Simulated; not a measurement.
ZrH (P4_2/mmc): electronic heat capacity and spin susceptibility from the density of states

These are results of DFT r2SCAN, scalar-relativistic, plane waves, PAW, not measurements.

Plane waves to 500 eV, a k mesh through Γ of 14×14×8 on the computed 4-atom cell and Gaussian smearing (0.10 eV); no spin polarisation.

Relaxed cell: P4_2/mmc, a = 3.243 Å, b = 3.243 Å, c = 4.982 Å, α = 90.00°, β = 90.00°, γ = 90.00°, 4 atoms in the primitive cell. Whether it is the stable form of this composition wasn't checked.

The density of states at the Fermi level is 1.660 states/eV in the cell of 4 atoms (2 formula units; both spins, tetrahedra on a 21×21×12 mesh).

Task: What Sommerfeld coefficient and Pauli susceptibility does this give?

Result: Per formula unit N(E_F) = 0.830 states/eV. γ = (π²/3) k_B² N(E_F) N_A = 2.357 mJ/(mol K²) per state/eV, so γ = 2.0 mJ/(mol K²), a mole of formula units. χ_P = μ_B² N(E_F) N_A = 3.23×10⁻⁵ emu/mol per state/eV gives 2.7×10⁻⁵ emu/mol. This is the bare band result: a measured γ of the same phase is as a rule larger by a factor 1 + λ from phonons and spin fluctuations, the spin part of χ is larger by the Stoner factor, and a measured χ also holds orbital and core terms. N(E_F) at one energy is sensitive to the mesh where the density of states has sharp peaks.

A run of the r2SCAN single point behind this (4 atoms in its input) took 93 s (wall time) on one thread of Arm Neoverse V1, with a peak memory of 0.7 GiB. Command: `dft run input.yaml --threads 1 --pin off --max-ram 2560MiB --backend cpu --events-out ev --progress --plain --runs-dir out`. The host was shared, and the program was a development build.
